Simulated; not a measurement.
# Ni3Pt: properties at the relaxed cell

An exercise on one series of results from a longer session: the logs are not shown, and one member is left open.

Program: an electronic-structure code. Level of theory: DFT PBE, scalar-relativistic, plane waves, PAW. These are calculated values, not measurements.

1 further run of the same task is left out (set aside as unsound or not needed).

## The structure to begin with

The structure is cubic, space group Pm-3m (No. 221). Conventional cell: a = 3.656 Å, b = 3.656 Å, c = 3.656 Å, α = 90.00°, β = 90.00°, γ = 90.00°. Around Ni (site symmetry 4/mmm) lie 8 Ni at 2.59 Å and 4 Pt at 2.59 Å. Around Pt (site symmetry m-3m) lie 12 Ni at 2.59 Å.

Structure file:

```xyz
4
Lattice="3.6559 0.0000 0.0000 0.0000 3.6559 0.0000 0.0000 0.0000 3.6559" Properties=species:S:1:pos:R:3 pbc="T T T"
Ni    1.8279    0.0000    1.8279
Ni    0.0000    1.8279    1.8279
Ni    1.8279    1.8279    0.0000
Pt    0.0000    0.0000    0.0000
```

It goes back to an entry of the Materials Project, which need not be the stable form.

This cell was relaxed beforehand with the same method: volume 12.22 Å³/atom, gap on the mesh none (metal), site moments up to 0.8 μB.

Set-up of the first run:

Contents of input.yaml:

```yaml
crystal:
  lattice:
    - [3.6558742618, 0.0, 0.0]
    - [0.0, 3.6558742618, 0.0]
    - [0.0, 0.0, 3.6558742618]
  atoms:
    - { symbol: Ni, position: [0.5, 0.0, 0.5], spin: 0.83 }
    - { symbol: Ni, position: [0.0, 0.5, 0.5], spin: 0.83 }
    - { symbol: Ni, position: [0.5, 0.5, 0.0], spin: 0.83 }
    - { symbol: Pt, position: [0.0, 0.0, 0.0], spin: 0.4 }
basis:
  ecutwfc: 420
kpoints:
  mp_grid: { grid: [12, 12, 12] }
  band_path:
    path:
      - [[0.0, 0.0, 0.0], [0.0, 0.5, 0.0], [0.5, 0.5, 0.0], [0.0, 0.0, 0.0], [0.5, 0.5, 0.5], [0.0, 0.5, 0.0]]
      - [[0.5, 0.5, 0.5], [0.5, 0.5, 0.0]]
    npoints: 14
hamiltonian:
  xc: pbe
scf:
  occupations: { method: gaussian, width: 0.1 }
  n_extra_bands: 10
output:
  forces: true
  stress: true
  eigenvalues: true
  populations: true
  dos: { projected: true, de: 0.02, nscf_kmesh: { grid: [18, 18, 18] } }
  bader: true
  write_density: true
  write_potential: true
  elf: true
  volumetric_format: npy
magnetization:
  spin_polarized: true
checkpoint:
  read: start.run
  write: ck
  compress: false
  write_wavefunctions: false
  write_every: 100000
```

Run with:

```console
$ dft run input.yaml --threads 1 --pin off --max-ram 2560MiB --backend cpu --events-out ev --progress --plain --runs-dir out
```

Among the steps run: Electronic structure at the relaxed geometry; Back to the database's cell; Point at V/V0 = 0.97; The cell scaled to 1.03 of its volume; Point at V/V0 = 0.94; The cell scaled to 1.06 of its volume; Point at V/V0 = 0.91; Volume × 1.10; The cell scaled to 0.88 of its volume.

One table of the session follows, with a row left open; its other results are not shown here.

It belongs to the step «Equation of state». 

```
volume (Å³/atom)  energy above the lowest point (meV/atom)  pressure (GPa)  largest moment (μB)
          10.750                                     143.6           35.72                 0.58
          11.116                                         ?               ?                    ?
          11.483                                      31.8           14.72                 0.68
          11.849                                       7.6            6.76                 0.72
          12.216                                       0.0            0.03                 0.76
          12.582                                       6.6           -5.64                 0.78
          12.949                                      25.1          -10.39                 0.80
          13.437                                      65.1          -15.51                 0.81
```

**Question.** Estimate the row for volume (Å³/atom) = 11.116.

Worked estimate for «energy above the lowest point (meV/atom)». A straight line through the neighbours (10.750, 143.6) and (11.483, 31.8) gives 143.6 + (31.8 − 143.6) × (11.116 − 10.750) / (11.483 − 10.750) = 87.8; a parabola fitted to 3 rows on both sides gives 77.2.

**Answer.** energy above the lowest point (meV/atom): 75.8; pressure (GPa): 24.22; largest moment (μB): 0.62. In «energy above the lowest point (meV/atom)» the line misses by +12.0 and the parabola by +1.4.

Limits of these values: Warnings in the runs' records: stability check not made.

Run times: 10 of the runs behind this (inputs of 4 atoms) needed 46 s to 3.5 min of wall time each (median 61 s), on one thread of Arm Neoverse N1. Of these: PBE single point (8 runs), 46 to 67 s each; PBE cell relaxation, 3.5 min. The times give a sense of scale, and aren't a controlled comparison. The hosts were shared, and the program was a development build.
